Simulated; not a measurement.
A crystal relaxed with r2SCAN has space group Cc (No. 9) and a = 8.309 Å, b = 8.326 Å, c = 6.714 Å, β = 127.3°.

```
atom  site       x       y       z
  Ga    4a  0.6300  0.8791  0.5009
  Ag    4a  0.6141  0.3572  0.4988
  Xx    4a  0.2661  0.1368  0.7459
   S    4a  0.7349  0.1014  0.7544
```

The r2SCAN gap is direct at Γ: 1.19 eV. With HSE06 the gap is 1.80 eV and direct, at Γ. The PBE gap is direct at Γ: 0.72 eV. Meshes: r2SCAN 6×6×6, HSE06 4×4×4, PBE 6×6×6.

Task: Which element is Xx?
A. Te
B. Se
C. O

Result: B. Xx is Se: an 8-atom cell of GaAgSeS (Cc) from a materials database. Ga is surrounded by 2 S at 2.30 Å and 2 Se at 2.41 Å; Ag is surrounded by 2 S at 2.53–2.55 Å and 2 Se at 2.66–2.69 Å; Se is surrounded by 2 Ga at 2.41 Å and 2 Ag at 2.66–2.69 Å; S is surrounded by 2 Ga at 2.30 Å and 2 Ag at 2.53–2.55 Å.

Spin-unpolarised throughout; all numbers are computed.

The runs are scalar-relativistic, without spin-orbit coupling.

The meshes of the hybrids are coarse, so their gaps aren't converged to the digits shown.

Run times: 6 timed runs behind this (inputs of 8 atoms) took 34 s to 5.5 min of wall time each (median 55 s), on 4 threads of Arm Neoverse V1. Among them: PBE band structure, 34 s; HSE06 single point, 5.5 min. This isn't a like-for-like benchmark. The hosts were shared, so the times are rough. The program was a development build.
